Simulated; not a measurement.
Input and command of a plane-wave DFT calculation:

```yaml
crystal:
  lattice:
    - [4.6049045555, 0.0, 0.0]
    - [0.0, 10.9153526109, 0.0]
    - [0.0, 0.0, 3.8820951116]
  atoms:
    - { symbol: Sr, position: [0.0, 0.3591217875, 0.25] }
    - { symbol: Sr, position: [0.5, 0.1408782125, 0.75] }
    - { symbol: Sr, position: [0.5, 0.8591217875, 0.25] }
    - { symbol: Sr, position: [0.0, 0.6408782125, 0.75] }
    - { symbol: Si, position: [0.0, 0.0645916915, 0.25] }
    - { symbol: Si, position: [0.5, 0.4354083085, 0.75] }
    - { symbol: Si, position: [0.5, 0.5645916915, 0.25] }
    - { symbol: Si, position: [0.0, 0.9354083085, 0.75] }
basis:
  ecutwfc: 420
kpoints:
  mp_grid: { grid: [8, 4, 10] }
hamiltonian:
  xc: pbesol
scf:
  occupations: { method: gaussian, width: 0.1 }
output:
  forces: true
  stress: true
  eigenvalues: true
relax:
  adjacent_minimum: "off"
  f_tol: 0.008
  max_steps: 40
```

```bash
dft run input.yaml --threads 1 --pin off --max-ram 2560MiB --backend cpu --events-out ev --progress --plain --runs-dir out
```

Processor: Arm Neoverse V1, 1 thread, on a host shared with other jobs.

Estimate time, memory and problem size.

About 2.7 min on 1 thread of Arm Neoverse V1 (shared host), peak memory 0.69 GiB. It solves 36 bands at 90 k points (the mesh reduced by symmetry) with about 3819 plane waves, in 18 SCF iterations over 4 ionic steps.
